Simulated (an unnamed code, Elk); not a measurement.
E(M) for TiCo (Pm-3m)

```
Ti Co
1.0
     2.98611    0.00000    0.00000
     0.00000    2.98611    0.00000
     0.00000    0.00000    2.98611
Ti Co
1 1
Direct
  0.00000 0.00000 0.00000
  0.50000 0.50000 0.50000
```

Geometry: a structure from the Materials Project; nothing is relaxed.

Functional, mesh and filling: PBE, 13×13×13 k mesh, Fermi–Dirac smearing of 0.03 eV. PAW means the unnamed code on its default frozen-core files; LAPW is all-electron LAPW in the unnamed code; Elk is version 11.2.3 with local patches, all-electron APW+lo. Site moments are integrated in spheres about the atoms, whose radii differ between the methods. Start moments of the first PAW run (μB): Ti1 -1, Co2 2.

The total moment M of the cell is held by giving each spin its own Fermi level. Half their difference over μB is the field that would hold M, so μB·B = dF/dM. Energies count from each method's free run. The held moment starts on the atoms that carry the free run's moments.

The free PAW run: Site moments (μB): Ti1 -0.04, Co2 0.99. Cell moment 0.88 μB.

```tsv
M (μB/cell)	ΔF PAW (meV/cell)	ΔF LAPW (meV/cell)	ΔF Elk (meV/cell)	B, PAW (T)	largest site moment, PAW (μB)	pressure, PAW (GPa)
0.00	+48.4	+53.9	–	–	0.00	-2.5
0.22	+44.3	+49.2	+41.3	-632	0.34	-2.2
0.44	+31.9	–	–	-1341	0.63	-1.5
0.62	+15.8	+17.5	+14.9	?	0.83	-0.7
0.75	+5.0	+5.6	+4.6	?	0.93	-0.3
0.97	+3.8	+3.6	–	+1629	1.00	0.0
1.06	+16.5	–	–	+3280	1.03	0.2
1.19	+50.4	–	–	+6393	1.06	0.4
```

Problem. Give the missing entry: row "0.62", column "B, PAW (T)".

Solution. -1630.

Problem. Fill in "B, PAW (T)" for the row "0.75".

Solution. -1157.

Against an unpolarised PAW run, spin polarisation gains 24.2 meV per atom; the pressure goes from -2.5 to -0.1 GPa, the usual magnetovolume effect: the magnetic state wants the larger volume.

Problem. Fit ΔF = E₀ + a₂M² + a₄M⁴ to the PAW points up to M = 1.06 μB, leaving out M = 0.44. What does the fit give, and how well does it predict the point left out?

Solution. E₀ = +49.6 meV, a₂ = -125.70 meV/μB², a₄ = +84.420 meV/μB⁴, with a worst miss of 2.3 meV. At M = 0.44 it gives +28.5 meV against the computed +31.9. Since a₂ < 0 the minimum lies at M₀ = √(−a₂/2a₄) = 0.86 μB, against 0.88 μB from the free run.

Separate runs put a uniform field on the spins (g = 2):

```
field (T)  M PAW (μB/cell)  M LAPW (μB/cell)
      200            0.894             0.895
     1000            0.944             0.945
     3000            1.047             1.048
```

The rows needn't lie on one branch: at M = 0 the run is unmagnetised, so slopes across such rows needn't follow B.

Elk makes no search for lower states. The unnamed-code runs typed with the search for lower states off end where their start leads. None of this fixes the real material's magnetic order: only patterns that fit the cell were computed, at zero temperature, with a functional that can overstate moments.

Wall time of the runs with 2 atoms in the input: unnamed code (22 runs), 3 to 59 s each. They ran on one thread of Arm Neoverse V1. Each time covers all that its run computed. The hosts were shared, and the unnamed code was a development build.
